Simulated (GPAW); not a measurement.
# Mn2B (I4/mcm) in GPAW: band structure with PBEsol

Aim: the band structure of Mn2B with PBEsol.

Program: GPAW 26.7.0. These are calculated values, not measurements. Logs are shortened: lines on timing, memory, paths and dates and some standing lists are left out, and cuts for length are marked. The log counts tension as positive stress, the text compression.

## (1) Starting point

The structure is tetragonal, space group I4/mcm (No. 140). Conventional cell: a = 5.148 Å, b = 5.148 Å, c = 4.208 Å, α = 90.00°, β = 90.00°, γ = 90.00°. Around Mn (site symmetry m2m) lie 4 B at 2.20 Å and 3 Mn at 2.37 to 2.46 Å. B (site symmetry 422) is surrounded by 2 B at 2.10 Å and 8 Mn at 2.20 Å.

## (2) Band structure, PBEsol, collinear spin, ferromagnetic start

Contents of run.py:

```python
from ase import Atoms
from ase.dft.bandgap import bandgap
from ase.io import write
from ase.units import GPa
from gpaw import GPAW, PW, setup_paths

setup_paths.insert(0, '.')

atoms = Atoms(['Mn', 'Mn', 'Mn', 'Mn', 'B', 'B'],
              cell=[[-2.574, 2.574, 2.104],
                    [2.574, -2.574, 2.104],
                    [2.574, 2.574, -2.104]],
              scaled_positions=[[0.837, 0.663, 0.5],
                                [0.337, 0.837, 0.174],
                                [0.163, 0.337, 0.5],
                                [0.663, 0.163, 0.826],
                                [0.75, 0.75, 0.0],
                                [0.25, 0.25, 0.0]],
              pbc=True)
atoms.set_initial_magnetic_moments([4.0, 4.0, 4.0, 4.0, 0.0, 0.0])

calc = GPAW(mode=PW(800),
            xc='PBEsol',
            kpts={'size': (6, 6, 6), 'gamma': True},
            occupations={'name': 'fermi-dirac', 'width': 0.05},
            nbands=58,
            convergence={'density': 1e-05, 'energy': 1e-05},
            maxiter=150,
            txt='gpaw.txt')
atoms.calc = calc
energy = atoms.get_potential_energy()
forces = atoms.get_forces()
stress = atoms.get_stress()
calc.write('gs.gpw')
write('result.traj', atoms)
print(f'Energy: {energy:.6f} eV')
print('Forces (eV/A):')
print(forces.round(4))
print('Stress (GPa):', (stress / GPa).round(3))
print('Moments:', calc.get_magnetic_moments().round(3))
print('Fermi level:', round(calc.get_fermi_level(), 4), 'eV')
print(f'Gap: {bandgap(calc)[0]:.4f} eV, direct: {bandgap(calc, direct=True)[0]:.4f} eV')

path = atoms.cell.bandpath('GXMGZPNZ1M,XP', npoints=60, eps=1e-4)
bs_calc = calc.fixed_density(kpts=path, symmetry='off', nbands=78,
                             convergence={'bands': 'CBM+6.0', 'eigenstates': 1e-6}, txt='bands.txt')
bs = bs_calc.band_structure()
bs.write('bs.json')
print(f'Gap on the path: {bandgap(bs_calc)[0]:.4f} eV')
```

Potentials or basis: PAW data sets generated in the run's folder for this functional, pw.

Started as:

```sh
$ gpaw-setup -f PBEsol B Mn
$ OMP_NUM_THREADS=1 python run.py
```

gpaw.txt:

```text
__  _  _
 | _ |_)|_||  |
 |__||  | ||/\| - 26.7.0

Input parameters:
  mode=PW(ecut=800.0),
  convergence={'density': 1e-05, 'energy': 1e-05},
  kpts=MonkhorstPack(size=(6, 6, 6), gamma=True),
  maxiter=150,
  nbands=58,
  occupations=Occupations(name='fermi-dirac', width=0.05),
  xc=XC(name='PBEsol')

Diagonalizing LCAO Hamiltonian
Converting LCAO to pw mode

        B  Mn

        B  Mnn
            Mn

Atoms  # Å, Bohr magnetons
|   | symbol |        x |         y |        z |    initial magnetic moments |
|---|--------|----------|-----------|----------|-----------------------------|
| 0 |     Mn | 0.839124 |  1.734876 | 2.104000 | ( 0.0000,  0.0000,  4.0000) |
| 1 |     Mn | 1.734876 | -0.839124 | 2.104000 | ( 0.0000,  0.0000,  4.0000) |
| 2 |     Mn | 1.734876 |  0.839124 | 0.000000 | ( 0.0000,  0.0000,  4.0000) |
| 3 |     Mn | 0.839124 |  3.413124 | 0.000000 | ( 0.0000,  0.0000,  4.0000) |
| 4 |      B | 0.000000 |  0.000000 | 3.156000 | ( 0.0000,  0.0000,  0.0000) |
| 5 |      B | 0.000000 |  0.000000 | 1.052000 | ( 0.0000,  0.0000,  0.0000) |

Unit cell  # Å
| periodic |         x |         y |         z |  lengths |     angles |
|----------|-----------|-----------|-----------|----------|------------|
|      yes | -2.574000 |  2.574000 |  2.104000 | 4.204494 | 104.502197 |
|      yes |  2.574000 | -2.574000 |  2.104000 | 4.204494 | 104.502197 |
|      yes |  2.574000 |  2.574000 | -2.104000 | 4.204494 | 119.944821 |

Number of symmetries: 8
Symmetry operations  # r_c * U_cc + t_c -> r_c
|   | kind |            matrix            |
|---|------|------------------------------|
| 0 |  C4  |  1, 1, 1,  0, 0,-1, -1, 0, 0 |
| 1 |  E   |  1, 0, 0,  0, 1, 0,  0, 0, 1 |
| 2 |  C2  |  0, 1, 0,  1, 0, 0, -1,-1,-1 |
| 3 |  S4  |  0, 0, 1, -1,-1,-1,  0, 1, 0 |
| 4 |  C4  |  0, 0,-1,  1, 1, 1,  0,-1, 0 |
| 5 |  σ   |  0,-1, 0, -1, 0, 0,  1, 1, 1 |
| 6 |  i   | -1, 0, 0,  0,-1, 0,  0, 0,-1 |
| 7 |  S4  | -1,-1,-1,  0, 0, 1,  1, 0, 0 |

BZ-sampling:
  Number of BZ points: 216
  Number of IBZ points: 36

  Monkhorst-Pack size: [6, 6, 6]
  Monkhorst-Pack shift: [0.08333333333333333, 0.08333333333333333, 0.08333333333333333]

K-points  # in reciprocal-cell coordinates
|     |                                coordinates |     weight |
|-----|--------------------------------------------|------------|
|   0 | (  0.00000000,   0.00000000,   0.00000000) | 0.00462963 |
|   1 | (  0.16666667,  -0.16666667,   0.00000000) | 0.01851852 |
|   2 | (  0.16666667,  -0.16666667,   0.16666667) | 0.01851852 |
|   3 | (  0.16666667,   0.00000000,   0.00000000) | 0.03703704 |
|   4 | (  0.16666667,   0.16666667,  -0.16666667) | 0.00925926 |
|   5 | (  0.33333333,  -0.33333333,  -0.16666667) | 0.01851852 |
|   6 | (  0.33333333,  -0.33333333,   0.00000000) | 0.01851852 |
|   7 | (  0.33333333,  -0.33333333,   0.16666667) | 0.01851852 |
|   8 | (  0.33333333,  -0.33333333,   0.33333333) | 0.01851852 |
|   9 | (  0.33333333,  -0.16666667,  -0.16666667) | 0.03703704 |
| ... |                                            |            |
|  35 | (  0.50000000,   0.50000000,   0.50000000) | 0.00462963 |

Plane wave coefficients: 2893
Cutoff: 800.0 eV

Spin-components: 2 (collinear spins)
Bands:           58
Projectors:      34
Spin-degeneracy: 1
Datatype:        complex128

Parallelization:
  kpt:    1
  domain: 1
  band:   1

Density:
  Valence electrons: 66.0
  Components: 2
  Grid points: [28 28 28]
  Charge: 0.0  # |e|

Potential:
  Grid points: [28 28 28]

species:
  Mn:
    name:    Manganese
    Z:       25.0
    valence: 15
    core:    10
    charge:  0.0  # [|e|]
    compensation charges:
      type: gauss
      rc: 0.38  # [Å]
      lmax: 2
    cutoffs:
      filter: 2.14  # [Å]
      core: 0.86  # [Å]
    projectors
    | kind |    occ | energy [eV] | rcut [Å] |
    |------|--------|-------------|----------|
    |   3s |  2.000 |     -85.624 |    1.275 |
    |   4s |  2.000 |      -5.124 |    1.275 |
    |   3p |  6.000 |     -54.486 |    1.281 |
    |   4p |  0.000 |      -1.348 |    1.281 |
    |   3d |  5.000 |      -6.794 |    1.138 |
    |    d |        |      20.417 |    1.138 |

    Using partial waves for Mn as LCAO basis

  B:
    name:    Boron
    Z:       5.0
    valence: 3
    core:    2
    charge:  0.0  # [|e|]
    compensation charges:
      type: gauss
      rc: 0.20  # [Å]
      lmax: 2
    cutoffs:
      filter: 1.14  # [Å]
      core: 1.42  # [Å]
    projectors
    | kind |    occ | energy [eV] | rcut [Å] |
    |------|--------|-------------|----------|
    |   2s |  2.000 |      -9.361 |    0.635 |
    |   2p |  1.000 |      -3.555 |    0.635 |
    |    s |        |      17.850 |    0.635 |
    |    p |        |      23.657 |    0.635 |
    |    d |        |       0.000 |    0.635 |

    Using partial waves for B as LCAO basis

Reference energy: -127264.965407  # eV

eigensolver:
  PPCG
  Converge bands: occupied
  niter=2

density mixing:
  MSR1-Mixer
  Pratt-step length: 0.05
  Maximum mixing coefficient: 0.75
  Old densities: 10
  SVD Regularization: 0.005
  Good broyden scale: 1.0
  Trust region scale: 1.0
  Backstep threshold: 4.0
  History deletion threshold: 6.0
  Fourier metric: weight=20.0, sigma=0.015

occupation numbers:
  Fermi-Dirac:
    width: 0.0500  # eV

poisson solver:
  ecut: 6400.0  # eV

xc functional:
  name: PBEsol with 2 nearest neighbor stencil

convergence criteria:
- Maximum integral of absolute [dens]ity change: 1e-05 electrons / valence electron
- Maximum [total energy] change in last 3 cyles: 1e-05 eV / valence electron
- Maximum integral of absolute [eigenst]ate change: 4e-08 eV^2 / valence electron
maximum number of iterations: 150

SCF iterations
|iter     | |      energy | eigst |  dens |  magmom |
|---------|-|-------------|-------|-------|---------|
|iter:   1| |  -55.672616 | +0.50 |       | +16.0320|
|iter:   2| |  -55.553219 | -1.60 | -0.83 | +15.6903|
|iter:   3| |  -57.272998 | -1.47 | -0.86 | +11.1495|
|iter:   4| |  -57.151510 | -1.88 | -1.14 | +10.5190|
|iter:   5| |  -57.601465 | -2.34 | -1.20 |  +7.5845|
|iter:   6| |  -57.917493 | -2.65 | -1.53 |  +4.7319|
|iter:   7| |  -58.081041 | -2.63 | -1.59 |  +2.3409|
|iter:   8| |  -58.201779 | -2.78 | -1.73 |  +1.9386|
|iter:   9| |  -58.268417 | -2.83 | -2.03 |  +0.5119|
|iter:  10| |  -58.293155 | -3.34 | -2.28 |  +0.0426|
|iter:  11| |  -58.297636 | -4.01 | -2.62 |  -0.0282|
|iter:  12| |  -58.297585 | -4.76 | -3.07 |  +0.1274|
|iter:  13| |  -58.298029c| -5.08 | -3.11 |  +0.0019|
|iter:  14| |  -58.298057c| -5.98 | -3.58 |  -0.0165|
|iter:  15| |  -58.298072c| -6.64 | -3.82 |  +0.0019|
|iter:  16| |  -58.298072c| -7.65c| -4.68 |  -0.0007|
|iter:  17| |  -58.298072c| -7.57c| -4.93 |  +0.0005|
|iter:  18| |  -58.298072c| -7.94c| -5.46c|  -0.0001|

Converged in 18 steps
Energy contributions relative to reference atoms: (reference = -127264.965407)

Energy contributions:
  Kinetic:         -18.931532
  Coulomb:          12.861930
  Zero:              0.907444
  External:          0.000000
  Xc:              -53.113303
  Entropy:          -0.045223
  Spinorbit:         0.000000
  ----------------------------
  Free energy:     -58.320684
  Extrapolated:    -58.298072

dipole moment: (-7.932338, -7.932338, 6.483935)  # |e|*Ang

Total magnetic moment: (0.000000, 0.000000, -0.000149)

Local magnetic moments
|        x |        y |         z |
|----------|----------|-----------|
| 0.000000 | 0.000000 | -0.000036 |  # Mn   0
| 0.000000 | 0.000000 | -0.000036 |  # Mn   1
| 0.000000 | 0.000000 | -0.000036 |  # Mn   2
| 0.000000 | 0.000000 | -0.000036 |  # Mn   3
| 0.000000 | 0.000000 | -0.000002 |  # B    4
| 0.000000 | 0.000000 | -0.000002 |  # B    5

Fermi level: 10.791
Eigenvalues  # (at kpt = [0.000, 0.000, 0.000])
| band index |      eig [eV] | occ [0-1] |      eig [eV] | occ [0-1] |
|------------|---------------|-----------|---------------|-----------|
|          0 |       -68.440 |     1.000 |       -68.440 |     1.000 |
|        ... |               |           |               |           |
|         25 |         7.817 |     1.000 |         7.816 |     1.000 |
|         26 |         7.817 |     1.000 |         7.817 |     1.000 |
|         27 |         8.264 |     1.000 |         8.264 |     1.000 |
|         28 |         9.590 |     1.000 |         9.590 |     1.000 |
|         29 |         9.828 |     1.000 |         9.828 |     1.000 |
|         30 |         9.894 |     1.000 |         9.894 |     1.000 |
|         31 |        10.230 |     1.000 |        10.230 |     1.000 |
|         32 |        10.230 |     1.000 |        10.230 |     1.000 |
|         33 |        10.812 |     0.397 |        10.812 |     0.397 |
|         34 |        11.197 |     0.000 |        11.197 |     0.000 |
|         35 |        11.197 |     0.000 |        11.197 |     0.000 |
|         36 |        11.803 |     0.000 |        11.803 |     0.000 |
|         37 |        12.737 |     0.000 |        12.737 |     0.000 |
|         38 |        13.604 |     0.000 |        13.604 |     0.000 |
|         39 |        13.604 |     0.000 |        13.604 |     0.000 |
|         40 |        14.999 |     0.000 |        14.999 |     0.000 |
|        ... |               |           |               |           |
|         57 |        34.325 |     0.000 |        34.325 |     0.000 |

No gap
No difference between direct/indirect transitions

Forces  # eV/Ang
|        x |        y |        z |
|----------|----------|----------|
| -0.19396 |  0.19396 |  0.00000 |  # Mn   0
|  0.19396 |  0.19396 |  0.00000 |  # Mn   1
|  0.19396 | -0.19396 |  0.00000 |  # Mn   2
| -0.19396 | -0.19396 | -0.00000 |  # Mn   3
|  0.00000 |  0.00000 | -0.00000 |  # B    4
|  0.00000 |  0.00000 |  0.00000 |  # B    5

Stress tensor  # eV/Ang^3
|         x |         y |         z |
|-----------|-----------|-----------|
|  0.147755 |  0.000000 | -0.000000 |
|  0.000000 |  0.147755 | -0.000000 |
| -0.000000 | -0.000000 |  0.139739 |

# Writing to gs.gpw (mode='')
```

It took 6 min on 1 thread of Intel Xeon 6975P-C (Granite Rapids), shared host; peak memory 0.96 GiB.

Results:

| Quantity | Value |
| --- | --- |
| Free energy | -58.3207 eV |
| Pressure | -23.2 GPa |
| Largest force | 0.274 eV/Å |
| Band gap along the path | none (metal or under the smearing width) |
| Net moment | 0.00 μB per cell |

Forces in eV/Å, atoms in the order of the input:
```
Mn  -0.194  0.194  0.000
Mn   0.194  0.194  0.000
Mn   0.194 -0.194  0.000
Mn  -0.194 -0.194  0.000
B    0.000  0.000  0.000
B    0.000  0.000  0.000
```

Levels at the corners of the path, in eV from the Fermi level:
Spin up:
```
point  band 29  band 30  band 31  band 32  band 33  band 34  band 35  band 36  band 37  band 38
    Γ    -1.20    -0.96    -0.90    -0.56    -0.56     0.02     0.41     0.41     1.01     1.95
    X    -1.22    -1.14    -0.96    -0.49    -0.44    -0.13     0.55     0.78     1.11     1.16
    M    -1.72    -1.72    -1.11    -0.85    -0.40    -0.40     0.41     0.87     0.87     1.00
    Γ    -1.20    -0.96    -0.90    -0.56    -0.56     0.02     0.41     0.41     1.01     1.95
    Z    -1.67    -1.40    -1.01    -0.68    -0.68    -0.47     0.10     0.92     1.01     1.01
    P    -1.93    -1.93    -0.38    -0.38     0.02     0.02     0.52     0.52     0.81     0.81
    N    -1.76    -1.76    -0.55    -0.55     0.29     0.29     0.46     0.46     0.71     0.71
   Z1    -1.67    -1.40    -1.01    -0.68    -0.68    -0.47     0.10     0.92     1.01     1.01
    M    -1.72    -1.72    -1.11    -0.85    -0.40    -0.40     0.41     0.87     0.87     1.00
    X    -1.22    -1.14    -0.96    -0.49    -0.44    -0.13     0.55     0.78     1.11     1.16
    P    -1.93    -1.93    -0.38    -0.38     0.02     0.02     0.52     0.52     0.81     0.81
```
Spin down:
```
point  band 31  band 32  band 33  band 34  band 35  band 36
    Γ    -0.90    -0.56    -0.56     0.02     0.41     0.41
    X    -0.96    -0.49    -0.44    -0.13     0.55     0.78
    M    -1.11    -0.85    -0.40    -0.40     0.41     0.87
    Γ    -0.90    -0.56    -0.56     0.02     0.41     0.41
    Z    -1.01    -0.68    -0.68    -0.47     0.10     0.92
    P    -0.38    -0.38     0.02     0.02     0.52     0.52
    N    -0.55    -0.55     0.29     0.29     0.46     0.46
   Z1    -1.01    -0.68    -0.68    -0.47     0.10     0.92
    M    -1.11    -0.85    -0.40    -0.40     0.41     0.87
    X    -0.96    -0.49    -0.44    -0.13     0.55     0.78
    P    -0.38    -0.38     0.02     0.02     0.52     0.52
```

Caveat: the starting moments collapsed, and a magnetic state may lie lower.
